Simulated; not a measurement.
Theory: DFT PBE, scalar-relativistic, plane waves, PAW. Settings: cutoff 420 eV, Γ-centred meshes spaced at most about 0.3 Å⁻¹, and about 0.25 Å⁻¹ or finer for metals (2π included), Gaussian smearing. Spin is collinear in cells that carry moments; the others ran without spin or lost their moments.

Temperature and zero-point effects are left out.

Question: Which of these relaxed structures of Ta₂Co is the lowest in energy?
A.
(parallel moments up to 1.3 μB)
```
Ta Co
1.0
    -1.57239    1.57239    4.83118
     1.57239   -1.57239    4.83118
     1.57239    1.57239   -4.83118
Ta Co
2 1
Direct
  0.65695 0.65695 0.00000
  0.34305 0.34305 0.00000
  0.00000 0.00000 0.00000
```

B.
(no moments)
```
Ta Co
1.0
     2.81627    0.00000    0.00000
     0.00000    2.81627    0.00000
     0.00000    0.00000   12.76770
Ta Co
4 2
Cartesian
  0.0000 1.4081 2.0449
  0.0000 1.4081 8.4288
  1.4081 0.0000 4.3389
  1.4081 0.0000 10.7228
  0.0000 0.0000 0.0000
  1.4081 1.4081 6.3838
```

C.
(no moments)
```
Ta Co
1.0
     1.41026   -6.10698    0.00000
     1.41026    6.10698    0.00000
     0.00000    0.00000    2.79186
Ta Co
2 1
Direct
  0.85479 0.14521 0.50000
  0.14521 0.85479 0.50000
  0.50000 0.50000 0.00000
```

D.
(no moments)
```
Ta Co
1.0
    -3.06359    3.06359    2.48940
     3.06359   -3.06359    2.48940
     3.06359    3.06359   -2.48940
Ta Co
4 2
Cartesian
  0.9870 4.0506 0.0000
  2.0766 0.9870 0.0000
  0.9870 2.0766 2.4894
  2.0766 -0.9870 2.4894
  0.0000 0.0000 1.2447
  0.0000 0.0000 3.7341
```

Answer: D. The next of these, A, lies 207 meV/atom higher. Forms: D I4/mcm; A I4/mmm; C Cmmm; B P4_2/nmc. Counting all near atoms (those within 1.25 times the shortest distance at each site; a plus sign parts nearer from farther groups): D has Ta 15, Co 10; A has Ta 14, Co 8+6; C has Ta 10, Co 12; B has Ta 2+8, Co 4+4. Origin: A, B and C, invented; D, reached from a Materials Project cell.

Spin–orbit coupling, which can matter for Ta, is left out. A magnetic state wasn't ruled out in cells without spin, among them I4/mcm, P4_2/nmc. The magnetic state reached may not be the lowest. Cells relaxed within their symmetry can be saddle points. Some structure types and database cells were kept out of the candidates from the start, so a known form may be missing.
